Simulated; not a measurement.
# SiGe: what symmetry allows forces and stress to be

```
CELL_PARAMETERS angstrom
4.01413 0.00000 0.00000
-2.00706 3.47634 0.00000
0.00000 0.00000 6.43846
ATOMIC_POSITIONS crystal
Si 0.66667 0.33333 0.87680
Si 0.33333 0.66667 0.37496
Ge 0.66667 0.33333 0.49286
Ge 0.33333 0.66667 0.00538
```

The calculation used an electronic-structure code, DFT PBE, scalar-relativistic, plane waves, PAW.

Settings: cutoff 420 eV, Γ-centred mesh 12×12×6 on the computed 4-atom cell, Gaussian smearing of 0.05 eV; no spin polarisation.

This distorted cell has space group P3m1, with 6 operations.

Without a calculation: in which directions can each atom feel a force?

A force must be left unchanged by every operation that keeps its atom in place, so it lies in the space that those operations leave fixed. Atoms that the group maps onto each other feel forces of one size.
| atom | site symmetry | operations at the site | equivalent to atom | allowed force (Cartesian) |
| --- | --- | --- | --- | --- |
| Si1 | 3m. | 6 | 1 | along (0.00, 0.00, 1.00) |
| Si2 | 3m. | 6 | 2 | along (0.00, 0.00, 1.00) |
| Ge3 | 3m. | 6 | 3 | along (0.00, 0.00, 1.00) |
| Ge4 | 3m. | 6 | 4 | along (0.00, 0.00, 1.00) |

That leaves 4 independent force components of 12, tied by 1 condition that the forces sum to zero, so 3 remain. A relaxation in this cell that keeps the symmetry moves the atoms in these directions alone.

And the stress tensor?

It must be invariant under the point group, which leaves 2 independent components: yz, xz, xy vanish; xx = yy.

Do the computed values obey this?

Yes. Forces (eV/Å):
```
Si1  0.000  0.000 -0.052
Si2  0.000  0.000  0.264
Ge3  0.000  0.000  0.463
Ge4  0.000  0.000 -0.675
```

Stress (GPa, compression positive, xx yy zz yz xz xy): -3.12 -3.12 1.60 0.00 0.00 0.00. The program imposes the same operations on density, forces and stress, so this confirms the analysis and is no independent test of the calculation.

Time and hardware: the PBE single point behind this (4 atoms in its input) needed 41 s on one thread (processor not recorded). Command: `dft run input.yaml --threads 1 --pin off --max-ram 1331MiB --backend cpu --events-out ev --progress --plain --runs-dir out`. The program was a development build.
